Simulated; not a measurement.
The calculation used DFT PBE, scalar-relativistic, plane waves, PAW. All cells share a 420 eV cutoff and Γ-centred k meshes spaced at most 0.3 Å⁻¹ (0.19 for metals, 2π included).

These are static lattice energies at zero pressure. Larger cells and other orderings weren't all tried, so the list isn't exhaustive. For metals, differences of a few meV/atom aren't resolved. Spin–orbit coupling is left out. No run is spin-polarised.

Q: Which is lower for Ta₃Au, the A15 or the Na3As structure, and by how much?

A: The A15 structure, by 406 meV/atom. It takes 18.0 Å³/atom against 19.0.

Q: Which is lower for Ta₃Au, the Na3As or the Cu3Au (L1_2) structure, and by how much?

A: The Cu3Au (L1_2) structure, by 348 meV/atom. It takes 17.9 Å³/atom against 19.0.

Q: Which is lower for Ta₃Au, the anti-BiF3 (D0_3) or the Na3As structure, and by how much?

A: The anti-BiF3 (D0_3) structure, by 264 meV/atom. It takes 18.0 Å³/atom against 19.0.

Time and hardware: 7 of the runs behind this (PBE cell relaxation) took 13 s to 6.6 min of wall time each (median 58 s), on 1 to 4 threads of various Arm Neoverse and Intel Xeon processors (where recorded). Some hosts were shared, so the times are rough. The program was a development build.
